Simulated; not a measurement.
**AlIn$_{2}$N$_{3}$: pressure coefficient of the gap from its deformation potential**

The calculation used an electronic-structure code, DFT PBEsol, scalar-relativistic, plane waves, PAW. Cutoff 420 eV, mesh 6×6×6 in the first runs.

The relaxed cell is Cmc2_1 with a = 10.187 Å, b = 5.863 Å, c = 5.445 Å. An equation of state gives B0 = 156.0 GPa at V0 = 13.550 Å³/atom, and gaps on the k mesh of 1.083 eV at 13.143 Å³/atom, 0.954 eV at 13.550 Å³/atom, 0.828 eV at 13.956 Å³/atom.

Q: Predict dE_g/dP at zero pressure, and compare with cells relaxed under pressure.

A: A parabola in ln V through the three points has the slope a = dE_g/d ln V = -4.24 eV at V0. Since dP = −B d ln V, dE_g/dP = −a/B = 27.2 meV/GPa. Separate runs under pressure gave gaps (over the zone) of 0.925 eV at -1.02 GPa, 0.954 eV at -0.01 GPa, 0.981 eV at 1.02 GPa, a slope of 27.4 meV/GPa at zero. The two routes agree within 0.2 meV/GPa. Compression widens this gap. Pressure coefficients of semilocal functionals are as a rule better than their gaps.

Timing: 18 of the runs behind this (inputs of 12 atoms) took 60 s to 3.3 min of wall time each (median 89 s), on 2 to 4 threads of Arm Neoverse V2 or Intel Xeon at 2.5 GHz (Skylake/Cascade Lake). The hosts were shared, and the program was a development build.
